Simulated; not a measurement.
An input for the program (ScCd):

File run.py:

```python
import json

import ase.io
import numpy as np

import dft as az

atoms = ase.io.read("POSCAR", format="vasp")
atoms.pbc = (True, False, False)

calculation = (
    az.Crystal.from_ase(atoms)
    .calculation()
    .kpoints(6, 6, 6)
    .functional("lda")
    .pseudopotentials(kind="paw", accuracy="standard", xc_functional="pbe")
    .occupations(method="fermi_dirac", width=0.05)
    .relax(force_tolerance=0.01, max_steps=40)
    .forces()
    .stress()
)
outcome = calculation.run(threads=2, events_out="events.jsonl")

report = outcome.report
for line in open("events.jsonl"):
    event = json.loads(line)
    if event["event"] == "scf_iter":
        d = event["data"]
        print(f"SCF {d['iter']:3d}  HF = {d['harris_foulkes_ev']:.6f} eV  dr2 = {d['dr2_ev']:.2e} eV")
    elif event["event"] in ("relax_step", "md_step"):
        d = event["data"]
        print(f"{event['event']} {d['step']:3d}  E = {d['lagrangian_ev']:.6f} eV")
np.set_printoptions(precision=5, suppress=True, linewidth=110)
print("converged:", report["converged"], "after", report["n_iterations"], "iterations")
print(f"free energy {report['free_energy_ev']:.6f} eV, Fermi level {report['fermi_energy_ev']:.4f} eV")
for key in ("band_edges_ev", "magnetization_mub", "site_moments_mub", "site_moments_nc_mub", "forces_ev_ang",
                "stress_gpa"):
    if report.get(key) is not None:
        print(key, np.array(report[key]), sep="\n")
```

POSCAR

```
ScCd
1.0
    3.5262555900      0.0000000000      0.0000000000
    0.0000000000      3.5262555900      0.0000000000
    0.0000000000      0.0000000000      3.5262555900
Cd Sc
1 1
Direct
    0.0035800000     -0.0007380000     -0.0032060000
    0.4996270000      0.5005290000      0.4966860000
```

Potentials or basis: SSSP efficiency PAW.

Run with:

```console
$ python run.py
```

Question: What does the program do with it?

Answer: The run stopped without a result. It printed:

Output:

```text
Traceback (most recent call last):
  File "run.py", line 12, in <module>
  [frames inside libraries left out]
dft.errors.InputError: the structure repeats along (True, False, False), a wire, which no run serves: with all three repeating it runs with its images, in a cell whose vacuum keeps them apart (no .periodic, atoms.pbc = True or periodic_images=True)  [crystal.periodic]
```

The LDA relaxation behind this (2 atoms in its input) lasted 0.75 s of wall time on 2 threads of Arm Neoverse V1. The host was shared with other jobs. The program was a development build.
